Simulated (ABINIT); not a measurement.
The system is ZrO2.

```xyz
12
Lattice="5.2600 0.0000 0.0000 0.0000 5.0680 0.0000 0.0000 0.0000 5.0770" Properties=species:S:1:pos:R:3 pbc="T T T"
Zr    2.7878    3.7148    1.2692
Zr    2.4722    1.3532    3.8077
Zr    0.1578    1.3532    1.2692
Zr    5.1022    3.7148    3.8077
O     3.8345    2.3465    2.5385
O     1.4255    2.7215    0.0000
O     1.2045    2.7215    2.5385
O     4.0555    2.3465    0.0000
O     4.5289    4.7234    2.0003
O     0.7311    0.3446    4.5388
O     1.8989    0.3446    2.0003
O     3.3611    4.7234    4.5388
```

Measurements of this composition are mostly on another form, of space group No. 14.

* Program: ABINIT 10.8.3 (patched build)
* Task: relaxation of cell and atoms
* Functional: LDA
* Potentials or basis: JTH PAW LDA v2.0
* Cutoff: 626 eV
* k mesh: 3 × 3 × 3
* Occupations: fermi-dirac, width 0.05 eV
* Spin: no spin polarisation

At the start: pressure -6.6 GPa; volume 11.28 Å³/atom.

Problem. Where does the relaxation end?

Solution. Over 25 steps the energy falls by 8.0 meV/atom and the volume is 10.95 Å³/atom (-2.9 %); space group Pca2_1 (No. 29, to 0.05 Å).

Step by step:
```csv
step,energy change (eV),largest force (eV/Å),pressure (GPa),volume (Å³)
1,0.0000,0.2166,-6.64,135.34
2,-0.0759,0.1588,-1.65,132.61
3,-0.0835,0.1330,0.21,131.66
4,-0.0855,0.1110,0.38,131.57
5,-0.0898,0.0671,0.28,131.57
6,-0.0904,0.0642,0.06,131.66
7,-0.0912,0.0536,-0.22,131.77
8,-0.0919,0.0405,-0.29,131.77
9,-0.0924,0.0330,-0.18,131.69
10,-0.0927,0.0342,-0.02,131.60
11,-0.0929,0.0363,0.10,131.53
12,-0.0932,0.0385,0.19,131.47
13,-0.0936,0.0404,0.21,131.43
14,-0.0941,0.0352,0.12,131.43
15,-0.0946,0.0258,-0.03,131.46
16,-0.0950,0.0267,-0.14,131.46
17,-0.0953,0.0288,-0.13,131.44
18,-0.0954,0.0179,-0.05,131.40
19,-0.0955,0.0154,0.01,131.37
20,-0.0955,0.0120,0.05,131.35
21,-0.0956,0.0188,0.07,131.34
22,-0.0956,0.0181,0.04,131.35
23,-0.0956,0.0095,0.00,131.37
24,-0.0956,0.0042,-0.01,131.38
25,-0.0956,0.0028,-0.01,131.37
```

Final structure:
```
CELL_PARAMETERS angstrom
5.21108 0.00000 0.00000
0.00000 5.01369 0.00000
0.00000 0.00000 5.02837
ATOMIC_POSITIONS crystal
Zr 0.53137 0.73232 0.25339
Zr 0.46863 0.26768 0.75339
Zr 0.03137 0.26768 0.25339
Zr 0.96863 0.73232 0.75339
O 0.73396 0.46074 0.50027
O 0.26604 0.53926 0.00027
O 0.23396 0.53926 0.50027
O 0.76604 0.46074 0.00027
O 0.86782 0.92845 0.39034
O 0.13218 0.07155 0.89034
O 0.36782 0.07155 0.39034
O 0.63218 0.92845 0.89034
```

Cost: the LDA cell relaxation behind this (12 atoms in its input) took 14 min (wall time) on 4 MPI ranks of Arm Neoverse V2. Launch command: `mpirun --bind-to none -np 4 abinit run.abi > log 2>&1`. The host was shared with other jobs, which can slow a run.
